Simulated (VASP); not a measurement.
# CsI (Pm-3m) in VASP: equation of state

How stiff is CsI in PBE, and what volume does it want? The cell is scaled to several volumes.

Program: VASP 6.6.1. These are calculated values, not measurements. Logs are shortened: lines on timing, memory, paths and dates and some standing lists are left out, and cuts for length are marked.

## Step 1: The structure

The structure is cubic, space group Pm-3m (No. 221). Conventional cell: a = 4.567 Å, b = 4.567 Å, c = 4.567 Å, α = 90.00°, β = 90.00°, γ = 90.00°. Around Cs (site symmetry m-3m) lie 8 I at 3.95 Å. I (site symmetry m-3m) has 8 Cs at 3.95 Å as nearest neighbours.

## Step 2: Equation of state, PBE, 44.76 Å³/atom (volume scaled by 0.94)

INCAR reads:

```
SYSTEM = CsI
ALGO = Normal ; EDIFF = 1E-7
ENCUT = 520 ; GGA = PE
ISIF = 2 ; ISMEAR = -1
LASPH = .TRUE. ; LCHARG = .FALSE.
LREAL = .FALSE. ; LWAVE = .FALSE.
NBANDS = 15 ; NELM = 60
PREC = Accurate ; SIGMA = 0.05
```

KPOINTS reads:

```
k-points
0
G
  6 6 6
  0 0 0
```

POSCAR reads:

```
CsI
1.0
    4.4734758827      0.0000000000      0.0000000000
    0.0000000000      4.4734758827      0.0000000000
    0.0000000000      0.0000000000      4.4734758827
Cs I
1 1
Direct
    0.0000000000      0.0000000000      0.0000000000
    0.5000000000      0.5000000000      0.5000000000
```

Potentials or basis: VASP PAW PBE potentials, release 64 (Cs_sv, I).

Run with:

```
> cat potpaw_PBE.64/Cs_sv/POTCAR potpaw_PBE.64/I/POTCAR > POTCAR
> mpirun -np 1 vasp_std > vasp.out
```

OUTCAR:

```text
SYSTEM = CsI
   EDIFF = 1E-7
   ENCUT = 520
   GGA = PE
   ISIF = 2
   ISMEAR = -1
   LASPH = .TRUE.
   LREAL = .FALSE.
   NELM = 60
   PREC = Accurate

 ion  position               nearest neighbor table
   1  0.000  0.000  0.000-
   2  0.500  0.500  0.500-

  LATTYP: Found a simple cubic cell.
 ALAT       =     4.4734758827

  Lattice vectors:

 A1 = (   4.4734758827,   0.0000000000,   0.0000000000)
 A2 = (   0.0000000000,   4.4734758827,   0.0000000000)
 A3 = (   0.0000000000,   0.0000000000,   4.4734758827)

Analysis of symmetry for initial positions (statically):
=====================================================================
 Subroutine PRICEL returns:
 Original cell was already a primitive cell.

 Routine SETGRP: Setting up the symmetry group for a
 simple cubic supercell.

 Subroutine GETGRP returns: Found 48 space group operations
 (whereof 48 operations were pure point group operations)
 out of a pool of 48 trial point group operations.

The static configuration has the point symmetry O_h .

Analysis of symmetry for dynamics (positions and initial velocities):
=====================================================================
 Subroutine PRICEL returns:
 Original cell was already a primitive cell.

 Routine SETGRP: Setting up the symmetry group for a
 simple cubic supercell.

 Subroutine GETGRP returns: Found 48 space group operations
 (whereof 48 operations were pure point group operations)
 out of a pool of 48 trial point group operations.

The dynamic configuration has the point symmetry O_h .

 Subroutine INISYM returns: Found 48 space group operations
 (whereof 48 operations are pure point group operations),
 and found     1 'primitive' translations

----------------------------------------------------------------------------------------

                                     Primitive cell

  volume of cell :      89.5231

  direct lattice vectors                    reciprocal lattice vectors
     4.473475883  0.000000000  0.000000000     0.223539821  0.000000000  0.000000000
     0.000000000  4.473475883  0.000000000     0.000000000  0.223539821  0.000000000
     0.000000000  0.000000000  4.473475883     0.000000000  0.000000000  0.223539821

  length of vectors
     4.473475883  4.473475883  4.473475883     0.223539821  0.223539821  0.223539821
[... 82 lines left out ...]
   ISIF   =      2    stress and relaxation
   ISYM   =      2    0-nonsym 1-usesym 2-fastsym
   POTIM  = 0.5000    time-step for ionic-motion
   TEBEG  =    0.0;   TEEND  =   0.0 temperature during run
   PSTRESS=    0.0 pullay stress
   NELECT =      16.0000    total number of electrons
   NUPDOWN=      -1.0000    fix difference up-down
   EMIN   =  10.00;   EMAX   =-10.00  energy-range for DOS
   EFERMI =   0.00;   METHOD = LEGACY
   ISMEAR =    -1;   SIGMA  =   0.05  broadening in eV -4-tet -1-fermi 0-gaus
   EFERMI_NEDOS =   21; number of points for ismear=-14 and -15
   IALGO  =     38    algorithm
   IMIX   =      4    mixing-type and parameters
     AMIX     =   0.40;   BMIX     =  1.00
     AMIX_MAG =   1.60;   BMIX_MAG =  1.00
  volume/ion in A,a.u.               =      44.76       302.07
  Fermi-wavevector in a.u.,A,eV,Ry     =   0.922153  1.742617 11.569938  0.850366
  Thomas-Fermi vector in A             =   2.047649
   LORBIT       =      0    0 simple, 1 ext, 2 COOP (PROOUT), +10 PAW based schemes
   GGA     = PE    functional components
   LHFCALC =     F    Hartree Fock is set to
   AEXX    =    0.0000 exact exchange contribution
   IVDW    =     0    specifies the selected vdW correction
   LEPSILON=     F    determine dielectric tensor
   LRPA    =     F    only Hartree local field effects (RPA)
 non-spin polarized calculation
  energy-cutoff  :      520.00
  volume of cell :       89.52
 maximum number of plane-waves:      2469
 NGX is ok and might be reduce to    36
   NGX = 17   NGY = 17   NGZ = 17

 number of electron      15.9999997 magnetization

 Free energy of the ion-electron system (eV)
  ---------------------------------------------------
  ext. energy  EPLUGINS =         0.00000000
  ---------------------------------------------------
  free energy    TOTEN  =        -5.38226643 eV

  energy without entropy =       -5.38226643  energy(sigma->0) =       -5.38226643

 E-fermi :   2.3292     XC(G=0):  -8.0365

 val. band max:        1.1969883472   @ k =   0.5000   0.5000   0.0000
 cond. band min:       5.2746571854   @ k =   0.0000   0.0000   0.0000
 fundamental gap:      4.0776688383
 Fermi energy:         2.3292239347

 k-point     1 :       0.0000    0.0000    0.0000
  band No.  band energies     occupation
      1     -19.1241      2.00000
      2      -9.5613      2.00000
      3      -5.8156      2.00000
      4      -5.8156      2.00000
      5      -5.8156      2.00000
      6       1.1208      2.00000
      7       1.1208      2.00000
      8       1.1208      2.00000
      9       5.2747      0.00000
     10       5.2747      0.00000
     11       5.2889      0.00000
     12       9.0879      0.00000
     13       9.0879      0.00000
     14       9.0879      0.00000
[... 329 lines left out ...]
      2      -9.2367      2.00000
      3      -6.1122      2.00000
      4      -6.1122      2.00000
      5      -6.1122      2.00000
      6      -0.2730      2.00000
      7      -0.2730      2.00000
      8      -0.2730      2.00000
      9       8.5772      0.00000
     10       8.5772      0.00000
     11       8.5772      0.00000
     12       9.3544      0.00000
     13       9.3544      0.00000
     14       9.3544      0.00000
     15      11.3120      0.00000

------------------------ aborting loop because EDIFF is reached ----------------------------------------

  FORCE on cell =-STRESS in cart. coord.  units (eV):
  Direction    XX          YY          ZZ          XY          YZ          ZX
  --------------------------------------------------------------------------------------
  -------------------------------------------------------------------------------------
  Total        0.9904425      0.9904425      0.9904425      0.0000000      0.0000000      0.0000000
  in kB       17.7257478     17.7257478     17.7257478      0.0000000      0.0000000      0.0000000
  external PRESSURE =      17.7257478 kB  Pullay stress =       0.0000000 kB

 VOLUME and BASIS-vectors are now :
 -----------------------------------------------------------------------------
  energy-cutoff  :      520.00
  volume of cell :       89.52
      direct lattice vectors                 reciprocal lattice vectors
     4.473475883  0.000000000  0.000000000     0.223539821  0.000000000  0.000000000
     0.000000000  4.473475883  0.000000000     0.000000000  0.223539821  0.000000000
     0.000000000  0.000000000  4.473475883     0.000000000  0.000000000  0.223539821

 POSITION                                       TOTAL-FORCE (eV/Angst)
 -----------------------------------------------------------------------------------
      0.00000      0.00000      0.00000         0.000000      0.000000      0.000000
      2.23674      2.23674      2.23674         0.000000      0.000000      0.000000
 -----------------------------------------------------------------------------------
    total drift:                               -0.000000      0.000000      0.000000

  FREE ENERGIE OF THE ION-ELECTRON SYSTEM (eV)
  ---------------------------------------------------
  free  energy   TOTEN  =        -5.3822664342 eV

  energy  without entropy=       -5.3822664342  energy(sigma->0) =       -5.38226643
```

OSZICAR:

```text
N       E                     dE             d eps       ncg     rms          rms(c)
DAV:   1     0.863275646125E+02    0.86328E+02   -0.63158E+03   600   0.893E+02
DAV:   2     0.140241855205E+01   -0.84925E+02   -0.78873E+02   846   0.144E+02
DAV:   3    -0.542576831026E+01   -0.68282E+01   -0.68098E+01   796   0.448E+01
DAV:   4    -0.550989286209E+01   -0.84125E-01   -0.84119E-01   782   0.610E+00
DAV:   5    -0.551089712501E+01   -0.10043E-02   -0.10043E-02   804   0.626E-01    0.165E+00
DAV:   6    -0.540064186727E+01    0.11026E+00   -0.87153E-02   740   0.154E+00    0.116E+00
DAV:   7    -0.537888135491E+01    0.21761E-01   -0.93577E-02   740   0.153E+00    0.599E-01
DAV:   8    -0.538242392723E+01   -0.35426E-02   -0.11840E-02   642   0.588E-01    0.106E-01
DAV:   9    -0.538220534691E+01    0.21858E-03   -0.44636E-04   817   0.124E-01    0.594E-02
DAV:  10    -0.538227284820E+01   -0.67501E-04   -0.24353E-04   628   0.799E-02    0.406E-02
DAV:  11    -0.538226591230E+01    0.69359E-05   -0.30993E-05   747   0.253E-02    0.896E-03
DAV:  12    -0.538226647187E+01   -0.55958E-06   -0.36986E-06   677   0.123E-02    0.486E-03
DAV:  13    -0.538226643421E+01    0.37669E-07   -0.52106E-07   789   0.345E-03
   1 F= -.53822664E+01 E0= -.53822664E+01  d E =-.171951E-10
```

It took 20 s on 1 thread of Intel Xeon Platinum 8488C (Sapphire Rapids), shared host; peak memory 0.21 GiB.

Results:

```
Free energy            : -5.3823 eV
Pressure               : 1.8 GPa
Band gap on the k mesh : 4.08 eV, indirect (least direct gap 4.15 eV)
```

Caveat: spin-orbit coupling is left out, which moves the levels of the heavy elements.

## Step 3: Equation of state, PBE, 45.71 Å³/atom (volume scaled by 0.96)

INCAR reads:

```
ALGO = Normal ; EDIFF = 1E-7
ENCUT = 520 ; GGA = PE
ISIF = 2 ; ISMEAR = -1
LASPH = True ; LCHARG = False
LREAL = False ; LWAVE = False
NBANDS = 15 ; NELM = 80
PREC = Accurate ; SIGMA = 0.05
```

KPOINTS reads:

```
k-points
0
Gamma
  6 6 6
```

POSCAR reads:

```
CsI
1.0
    4.5049802719      0.0000000000      0.0000000000
    0.0000000000      4.5049802719      0.0000000000
    0.0000000000      0.0000000000      4.5049802719
Cs I
1 1
Direct
    0.0000000000      0.0000000000      0.0000000000
    0.5000000000      0.5000000000      0.5000000000
```

Potentials or basis: VASP PAW PBE potentials, release 64 (Cs_sv, I).

Run with:

```
> cat potpaw_PBE.64/Cs_sv/POTCAR potpaw_PBE.64/I/POTCAR > POTCAR
> mpirun -np 1 vasp_std > vasp.out
```

It took 20 s on 1 thread of Intel Xeon Platinum 8488C (Sapphire Rapids), shared host; peak memory 0.21 GiB.

The run converged. Its results:

```yaml
Free_energy: -5.4012 eV
Pressure: 1.4 GPa
Band_gap_on_the_k_mesh: 4.02 eV, indirect (least direct gap 4.10 eV)
```

Caveat: spin-orbit coupling is left out, which moves the levels of the heavy elements.

## Step 4: Equation of state, PBE, 46.67 Å³/atom (volume scaled by 0.98)

Changes to INCAR since step 3:

```diff
@@ -5,3 +5,3 @@
 LREAL = False ; LWAVE = False
-NBANDS = 15 ; NELM = 80
+NBANDS = 15 ; NELM = 100
 PREC = Accurate ; SIGMA = 0.05
```

KPOINTS is that of step 3.

POSCAR reads:

```
CsI
1.0
    4.5360500832      0.0000000000      0.0000000000
    0.0000000000      4.5360500832      0.0000000000
    0.0000000000      0.0000000000      4.5360500832
Cs I
1 1
Direct
    0.0000000000      0.0000000000      0.0000000000
    0.5000000000      0.5000000000      0.5000000000
```

Run with:

```
> cat potpaw_PBE.64/Cs_sv/POTCAR potpaw_PBE.64/I/POTCAR > POTCAR
> mpirun -np 1 vasp_std > vasp.out
```

Run time: 24 s. Hardware: 1 thread of Intel Xeon Platinum 8488C (Sapphire Rapids), shared host; peak memory 0.21 GiB.

Results (log left out):

- Free energy: -5.4161 eV
- Pressure: 1.1 GPa
- Band gap on the k mesh: 3.94 eV, indirect (least direct gap 4.03 eV)

Caveat: spin-orbit coupling is left out, which moves the levels of the heavy elements.

## Step 5: Equation of state, PBE, 48.57 Å³/atom (volume scaled by 1.02)

INCAR reads:

```
SYSTEM = CsI
PREC = Accurate
ENCUT = 520
EDIFF = 1E-7
ISMEAR = -1
SIGMA = 0.05
LREAL = .FALSE.
LASPH = .TRUE.
NELM = 60
ALGO = Normal
ISIF = 2
LWAVE = .FALSE.
LCHARG = .FALSE.
GGA = PE
NBANDS = 15
```

KPOINTS reads:

```
regular mesh
0
G
  6 6 6
  0 0 0
```

POSCAR reads:

```
CsI
1.0
    4.5969439277      0.0000000000      0.0000000000
    0.0000000000      4.5969439277      0.0000000000
    0.0000000000      0.0000000000      4.5969439277
Cs I
1 1
Direct
    0.0000000000      0.0000000000      0.0000000000
    0.5000000000      0.5000000000      0.5000000000
```

Potentials or basis: VASP PAW PBE potentials, release 64 (Cs_sv, I).

Run with:

```
> cat potpaw_PBE.64/Cs_sv/POTCAR potpaw_PBE.64/I/POTCAR > POTCAR
> mpirun -np 1 vasp_std > vasp.out
```

OUTCAR:

```text
SYSTEM = CsI
   PREC = Accurate
   ENCUT = 520
   EDIFF = 1E-7
   ISMEAR = -1
   LREAL = .FALSE.
   LASPH = .TRUE.
   NELM = 60
   ISIF = 2
   GGA = PE

 ion  position               nearest neighbor table
   1  0.000  0.000  0.000-
   2  0.500  0.500  0.500-

  LATTYP: Found a simple cubic cell.
 ALAT       =     4.5969439277

  Lattice vectors:

 A1 = (   4.5969439277,   0.0000000000,   0.0000000000)
 A2 = (   0.0000000000,   4.5969439277,   0.0000000000)
 A3 = (   0.0000000000,   0.0000000000,   4.5969439277)

Analysis of symmetry for initial positions (statically):
=====================================================================
 Subroutine PRICEL returns:
 Original cell was already a primitive cell.

 Routine SETGRP: Setting up the symmetry group for a
 simple cubic supercell.

 Subroutine GETGRP returns: Found 48 space group operations
 (whereof 48 operations were pure point group operations)
 out of a pool of 48 trial point group operations.

The static configuration has the point symmetry O_h .

[... 165 lines left out ...]
      1     -19.7188      2.00000
      2      -9.9304      2.00000
      3      -6.4219      2.00000
      4      -6.4219      2.00000
      5      -6.4219      2.00000
      6       0.6053      2.00000
      7       0.6053      2.00000
      8       0.6053      2.00000
      9       4.5090      0.00000
     10       4.9067      0.00000
     11       4.9067      0.00000
     12       8.4151      0.00000
     13       8.4151      0.00000
     14       8.4151      0.00000
[... 329 lines left out ...]
      2      -9.6706      2.00000
      3      -6.6598      2.00000
      4      -6.6598      2.00000
      5      -6.6598      2.00000
      6      -0.5637      2.00000
      7      -0.5637      2.00000
      8      -0.5637      2.00000
      9       7.8088      0.00000
     10       7.8088      0.00000
     11       7.8088      0.00000
     12       8.4653      0.00000
     13       8.4653      0.00000
     14       8.4653      0.00000
     15      10.3874      0.00000

------------------------ aborting loop because EDIFF is reached ----------------------------------------

  FORCE on cell =-STRESS in cart. coord.  units (eV):
  Direction    XX          YY          ZZ          XY          YZ          ZX
  --------------------------------------------------------------------------------------
  -------------------------------------------------------------------------------------
  Total        0.3209615      0.3209615      0.3209615      0.0000000      0.0000000     -0.0000000
  in kB        5.2936577      5.2936577      5.2936577      0.0000000      0.0000000     -0.0000000
  external PRESSURE =       5.2936577 kB  Pullay stress =       0.0000000 kB

 VOLUME and BASIS-vectors are now :
 -----------------------------------------------------------------------------
  energy-cutoff  :      520.00
  volume of cell :       97.14
      direct lattice vectors                 reciprocal lattice vectors
     4.596943928  0.000000000  0.000000000     0.217535827  0.000000000  0.000000000
     0.000000000  4.596943928  0.000000000     0.000000000  0.217535827  0.000000000
     0.000000000  0.000000000  4.596943928     0.000000000  0.000000000  0.217535827

 POSITION                                       TOTAL-FORCE (eV/Angst)
 -----------------------------------------------------------------------------------
      0.00000      0.00000      0.00000         0.000000      0.000000      0.000000
      2.29847      2.29847      2.29847         0.000000      0.000000      0.000000
 -----------------------------------------------------------------------------------
    total drift:                                0.000000      0.000000      0.000000

  FREE ENERGIE OF THE ION-ELECTRON SYSTEM (eV)
  ---------------------------------------------------
  free  energy   TOTEN  =        -5.4351900622 eV

  energy  without entropy=       -5.4351900622  energy(sigma->0) =       -5.43519006
```

stdout:

```text
POSCAR found type information on POSCAR CsI
 POSCAR found :  2 types and       2 ions
 scaLAPACK will be used
 LDA part: xc-table for (Slater+PW92), standard interpolation
 POSCAR, INCAR and KPOINTS ok, starting setup
 FFT: planning ... GRIDC
 FFT: planning ... GRID_SOFT
 FFT: planning ... GRID
 WAVECAR not read
 entering main loop
```

Run time: 21 s. Hardware: 1 thread of Intel Xeon Platinum 8488C (Sapphire Rapids), shared host; peak memory 0.21 GiB.

What came out:

- Free energy: -5.4352 eV
- Pressure: 0.5 GPa
- Band gap on the k mesh: 3.81 eV, indirect (least direct gap 3.90 eV)

Caveat: spin-orbit coupling is left out, which moves the levels of the heavy elements.

## Step 6: Equation of state, PBE, 49.52 Å³/atom (volume scaled by 1.04)

INCAR reads:

```
ALGO = Normal ; EDIFF = 1E-7
ENCUT = 520 ; GGA = PE
ISIF = 2 ; ISMEAR = -1
LASPH = True ; LCHARG = False
LREAL = False ; LWAVE = False
NBANDS = 15 ; NELM = 100
PREC = Accurate ; SIGMA = 0.05
```

KPOINTS reads:

```
k-points
0
Gamma
  6 6 6
```

POSCAR reads:

```
CsI
1.0
    4.6267950494      0.0000000000      0.0000000000
    0.0000000000      4.6267950494      0.0000000000
    0.0000000000      0.0000000000      4.6267950494
Cs I
1 1
Direct
    0.0000000000      0.0000000000      0.0000000000
    0.5000000000      0.5000000000      0.5000000000
```

Potentials or basis: VASP PAW PBE potentials, release 64 (Cs_sv, I).

Run with:

```
> cat potpaw_PBE.64/Cs_sv/POTCAR potpaw_PBE.64/I/POTCAR > POTCAR
> mpirun -np 1 vasp_std > vasp.out
```

Wall time 20 s (1 thread of Intel Xeon Platinum 8488C (Sapphire Rapids), shared host); peak memory 0.21 GiB.

Results (log left out):

```yaml
Free_energy: -5.4402 eV
Pressure: 0.3 GPa
Band_gap_on_the_k_mesh: 3.75 eV, indirect (least direct gap 3.85 eV)
```

Caveat: spin-orbit coupling is left out, which moves the levels of the heavy elements.

## Step 7: Equation of state, PBE, 50.48 Å³/atom (volume scaled by 1.06)

INCAR reads:

```
SYSTEM = CsI
PREC = Accurate
ENCUT = 520
EDIFF = 1E-7
ISMEAR = -1
SIGMA = 0.05
LREAL = .FALSE.
LASPH = .TRUE.
NELM = 100
ALGO = Normal
ISIF = 2
LWAVE = .FALSE.
LCHARG = .FALSE.
GGA = PE
NBANDS = 15
```

KPOINTS reads:

```
Automatic mesh
0
G
  6 6 6
  0 0 0
```

POSCAR reads:

```
CsI
1.0
    4.6562658762      0.0000000000      0.0000000000
    0.0000000000      4.6562658762      0.0000000000
    0.0000000000      0.0000000000      4.6562658762
Cs I
1 1
Direct
    0.0000000000      0.0000000000      0.0000000000
    0.5000000000      0.5000000000      0.5000000000
```

Run with:

```
> cat potpaw_PBE.64/Cs_sv/POTCAR potpaw_PBE.64/I/POTCAR > POTCAR
> mpirun -np 1 vasp_std > vasp.out
```

It took 21 s on 1 thread of Intel Xeon Platinum 8488C (Sapphire Rapids), shared host; peak memory 0.21 GiB.

Results (log left out):

```yaml
Free_energy: -5.4426 eV
Pressure: 0.1 GPa
Band_gap_on_the_k_mesh: 3.69 eV, indirect (least direct gap 3.79 eV)
```

Caveat: spin-orbit coupling is left out, which moves the levels of the heavy elements.

## Step 8: Equation of state, PBE

Potentials or basis: VASP PAW PBE potentials, release 64 (Cs_sv, I).

This step only gathers the single runs of the series.

What came out:

```
Equilibrium volume : 50.97 Å³/atom (rough: see the caveat)
Bulk modulus       : 9.9 GPa (rough)
```

Energy against volume, from the lowest point:
```
volume (Å³/atom)  energy (meV/atom)
          44.762              30.15
          45.714              20.67
          46.666              13.24
          47.619               7.65
          48.571               3.69
          49.523               1.20
          50.476               0.00
```

Caveat: the minimum lies near or beyond the end of the volumes run.
